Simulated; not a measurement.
# MoP (P-6m2): a series of runs, part 2 of 2

### Step 4. Wannier functions, RPBE+D3(BJ)+U, spin-orbit coupling, no magnetisation

Contents of input.yaml:

```yaml
crystal:
  lattice:
    - [3.223, 0.0, 0.0]
    - [-1.6115, 2.7911998764, 0.0]
    - [0.0, 0.0, 3.191]
  atoms:
    - { symbol: Mo, position_ang: [0.0, 0.0, 0.0] }
    - { symbol: P, position_ang: [0.0, 1.860799918, 1.5955] }
hamiltonian:
  xc: rpbe
  pseudopotentials: { kind: paw_fr }
  dispersion: d3bj
  hubbard:
    sites: [{ species: Mo, l: d, u_eff: 2.0 }]
    projectors: ortho-atomic
    double_counting: amf
kpoints:
  mp_grid: { grid: [10, 10, 8] }
scf:
  occupations: { method: cold, width: 0.15 }
  n_extra_bands: 14
  initial_density: { chi_scale: 0.0 }
output:
  eigenvalues: true
  wannier:
    kmesh: [6, 6, 6]
    projections: [{ site: 1, l: p }, { site: 0, l: d }]
    minimise: true
    write_xyz: true
    disentanglement: { window: [7.9, 29.4], frozen_window: [9.4, 17.7] }
basis:
  ecutrho_ratio: 8
magnetization:
  noncollinear: true
  spin_orbit: true
```

Contents of wannier.win:

```
! dft wannier90 interface
! projections by site (counted from 0) and shell: 1 3P, 0 4D
! states of the run's bands (counted from 1): 1-34
num_bands = 34
num_wann  = 16
num_iter  = 2000
dis_win_min = 7.9
dis_win_max = 29.4
dis_froz_min = 9.4
dis_froz_max = 17.7
dis_num_iter = 10000
guiding_centres = true
spinors = true
write_xyz = true

begin unit_cell_cart
Ang
         3.22300000000159                      0.0                      0.0
       -1.611500000000795       2.7911998763986228                      0.0
                      0.0                      0.0                    3.191
end unit_cell_cart

begin atoms_frac
Mo    -9.251858542851204e-18   -3.700743415848012e-17                      0.0
P         0.3333333333333333       0.6666666666666666      0.49999999999999994
end atoms_frac

mp_grid = 6 6 6

begin kpoints
                      0.0                      0.0                      0.0
                      0.0                      0.0      0.16666666666666666
                      0.0                      0.0       0.3333333333333333
                      0.0                      0.0                      0.5
                      0.0                      0.0       0.6666666666666666
                      0.0                      0.0       0.8333333333333334
[... 208 lines left out ...]
       0.8333333333333334       0.8333333333333334       0.6666666666666666
       0.8333333333333334       0.8333333333333334       0.8333333333333334
end kpoints

fermi_energy = 17.30566708369238

begin projections
f=0.3333333333333333,0.6666666666666666,0.49999999999999994: p
f=-9.251858542851204e-18,-3.700743415848012e-17,0.0: d
end projections
```

Contents of wannier_centres.xyz:

```xyz
18
Wannier centres, written by dft wannier90 interface
X         -0.00000075       1.86080408       1.59550000
X         -0.00000074       1.86080408       1.59550000
X          0.00153490       1.90169911       1.59550000
X          0.00153202       1.90169921       1.59550000
X         -0.00145034       1.81867127       1.59550000
X         -0.00144763       1.81867116       1.59550000
X         -0.11802357       0.06841078       0.00000000
X         -0.11802356       0.06841083       0.00000000
X         -0.00001327      -0.01871714      -0.00000000
X         -0.00001324      -0.01871714      -0.00000000
X          0.00000582       0.01909900      -0.00000000
X          0.00000581       0.01909900      -0.00000000
X         -0.00002153      -0.13700940       0.00000000
X         -0.00002148      -0.13700945      -0.00000000
X          0.11805546       0.06844861      -0.00000000
X          0.11805538       0.06844861       0.00000000
Mo         0.00000000      -0.00000000       0.00000000
P          0.00000000       1.86079992       1.59550000
```

Potentials or basis: built-in PAW.

The run is started by

```sh
$ dft run input.yaml --threads 1 --pin off --max-ram 2560MiB --backend cpu --events-out ev --progress --plain --runs-dir out
```

The program printed:

```text
Warning: RAYON_NUM_THREADS=1 ignored (pool sized by the plan → 1); use --threads N
scf.n_extra_bands = 14 over 19 filled bands (N_el = 19.0): the run solves 33 bands
Engine: dft, aarch64-unknown-linux-gnu
Pseudopotentials: kind: paw_fr
Pseudopotential: Mo, paw_fr, valence charge 14, recommended cutoff 420 eV (normal), Mo.paw#standard-fr
Pseudopotential: P, paw_fr, valence charge 5, recommended cutoff 420 eV (normal), P.paw#standard-fr
Functional definition: RPBE
  parameter kappa = 0.804
  parameter beta = 0.06672455060314922
  exchange = rpbe_x(kappa = kappa, mu = beta*pi^2/3)
  correlation = pbe_c(beta = beta)
non-collinear run that drives no moment, with spin-orbit: no starting moment large enough to seed its density (crystal.atoms[].spin), no starting occupations that ask for one, no magnetisation constraint and no magnetic field, so the semilocal B_xc is pinned to zero
Crystal: 2 atoms, lattice volume = 28.706 Å³
Basis set: ecut = 420 eV, 551 PW (Γ)
[... 49 lines left out ...]
  E_vxc        = -293.188501  (∫ρ·V_xc dr)
  E_hubbard    = -0.024280  (on-site DFT+U / exact-exchange correction)
  E_vhub       = -0.048528  (the Hubbard potential's part of the band-sum identity)
  E_paw        = -3781.625484  (= ΣΔE_a)
  E_vpaw       = -150.401269  (= ΣTr[D̂ρ^β])
  E_aug_tail   = -0.000003  (compensation charges beyond the density's cutoff)
  E_ewald      = -1719.999773
  E_disp       = -6.073574  (pairwise vdW)
  E_core_change = -0.121619  (= ΣΔE_core)
  E_smearing   = 0.003266  (= −TS)
  E_closure    = 0.000000  (closes the sum)
  Σ components = -5730.495851   (vs F -5730.495851, Δ=0.00e0)
DFT+U double counting: amf (around mean field; hamiltonian.hubbard.double_counting)
--- Hubbard shell moments (per corrected site; Tr N, ν in electrons; μ in μ_B) ---
  shell 0: Tr N=5.5613  μ_S=(+0.0000, -0.0000, +0.0000)  μ_L=(+0.0000, +0.0000, +0.0000)  μ=(+0.0000, -0.0000, +0.0000)  ν=0.0262 along (+0.000, +0.000, +1.000)
--- Band table (eV; the first three rows and the last of 70) ---
  k-point 0: bands = ["-43.8388", "-43.8388", "-19.5744", "-19.5744", "-17.1542", "-17.1542", "-17.0010", "-17.0010", "3.4076", "3.4076", "13.3457", "13.3457", "13.9794", "13.9794", "14.0816", "14.0816", "16.6248", "16.6248", "17.4874", "17.4874", "17.6053", "17.6053", "21.4670", "21.4670", "21.4825", "21.4825", "22.9253", "22.9253", "26.2409", "26.2409", "26.2684", "26.2684", "26.3539"]
  k-point 1: bands = ["-43.8358", "-43.8358", "-19.5865", "-19.5865", "-17.1825", "-17.1825", "-16.9969", "-16.9969", "3.6587", "3.6587", "12.9722", "12.9722", "14.0785", "14.1143", "14.1955", "14.1955", "16.5946", "16.5946", "16.9487", "16.9487", "16.9765", "17.0731", "21.8058", "21.8467", "21.8467", "21.9078", "23.1306", "23.1306", "26.0596", "26.0596", "26.1284", "26.1467", "27.2883"]
  k-point 2: bands = ["-43.8285", "-43.8285", "-19.6170", "-19.6170", "-17.2483", "-17.2483", "-16.9869", "-16.9869", "4.3553", "4.3553", "11.7803", "11.7803", "14.3465", "14.4362", "14.4639", "14.4639", "16.0167", "16.0602", "16.0602", "16.1725", "17.1507", "17.1507", "21.5535", "21.5958", "21.5958", "21.6544", "23.6695", "23.6695", "27.0185", "27.0185", "27.1579", "27.1594", "28.8396"]
  k-point 69: bands = ["-43.7841", "-43.7841", "-19.7513", "-19.7375", "-17.3811", "-17.3700", "-17.2229", "-17.1922", "6.4440", "6.4595", "10.5152", "10.5297", "11.5580", "11.6249", "14.0256", "14.0471", "15.9014", "15.9906", "19.1336", "19.1396", "20.5345", "20.6257", "20.8181", "20.9589", "21.8563", "21.8570", "22.8330", "22.8466", "22.9688", "23.0256", "27.3014", "27.3025", "29.0570"]
Occupation matrices written to <dir>
Wannier search: line search 1 of at most 10000: gauge-dependent spread (as the search counts it) 2.0957727 Å², largest recent change 8.4e-1 Å² and fall left 1.2e-3 Å² against conv_tol 1.0e-10 Å², 0 stops escaped
```

wannier.spreads.toml:

```text
omega_i_ang2 = 24.68626986468587
omega_d_ang2 = 0.08456978900449684
omega_od_ang2 = 1.995416892507937
omega_total_ang2 = 26.766256546198303
least_projectability = 0.28784209089304236
b_vectors_match_mmn = true
n_iter = 38
converged = true
rejected_fitted_steps = 0
dis_converged = true
dis_n_iter = 103
dis_n_moved = 0
dis_level_miss = 0.0038592094655623206

[[wannier]]
r = [0.0000058070827226614045, 0.01909899906147471, -0.0000000000021608126575297256]
spread = 1.5091880604375005

[[wannier]]
r = [0.000005823182251714723, 0.019098998590680535, -0.0000000000030753609967748382]
spread = 1.5091880659566161

[[wannier]]
r = [-0.000013268405691858068, -0.01871714066773766, -0.0000000000069447547842323185]
spread = 1.5103581261302548
[... 45 lines left out ...]
[[wannier]]
r = [-0.0000007446427188037887, 1.8608040817748064, 1.5954999999980788]
spread = 2.010153965455032

[[wannier]]
r = [-0.0000007461360806490998, 1.8608040796693843, 1.5954999999981572]
spread = 2.0101539670539488

[[curvature_check]]
after_line_search = 14
omega_tilde_before_ang2 = 2.088572337383212
krylov_steps = 56
lowest_ritz_value_ang2 = -0.014574137304027209
residual_ang2 = 1.0111498820618406e-10
settled = true
first_negative_step = 5
curvature_along_ang2 = -0.014574137300956256
angle_rad = 0.4828905385334297
omega_tilde_after_ang2 = 2.0855836538888903
outcome = "escaped"

[[curvature_check]]
after_line_search = 38
omega_tilde_before_ang2 = 2.079986681512434
krylov_steps = 79
lowest_ritz_value_ang2 = 1.7197887062979963e-6
residual_ang2 = 1.4867285943706646e-14
settled = true
outcome = "no-negative-curvature"
```

Run time: 33 s. Hardware: 1 thread of Arm Neoverse V2, shared host; peak memory 0.6 GiB.

Results:

```yaml
Free_energy: -5730.4959 eV
Band_gap_on_the_k_mesh: none (metal or under the smearing width)
Total_Wannier_spread: 26.77 Å² over 16 functions
```

Wannier centres (Å) and spreads (Å²):
```tsv
function	x	y	z	spread
1	0.000	0.019	0.000	1.509
2	0.000	0.019	0.000	1.509
3	0.000	-0.019	0.000	1.510
4	0.000	-0.019	0.000	1.510
5	-0.118	0.068	0.000	1.517
6	-0.118	0.068	0.000	1.517
7	0.118	0.068	0.000	1.517
8	0.118	0.068	0.000	1.517
9	0.000	-0.137	0.000	1.518
10	0.000	-0.137	0.000	1.518
11	0.002	1.902	1.595	1.901
12	0.002	1.902	1.595	1.901
13	-0.002	1.819	1.595	1.901
14	-0.001	1.819	1.595	1.901
15	0.000	1.861	1.595	2.010
16	0.000	1.861	1.595	2.010
```

Caveat: U without spin polarisation on a metal has little footing; pairwise dispersion overbinds metals, which lowers pressure and volume; the U is typed as a test and isn't derived for this compound; some levels weren't fully converged.
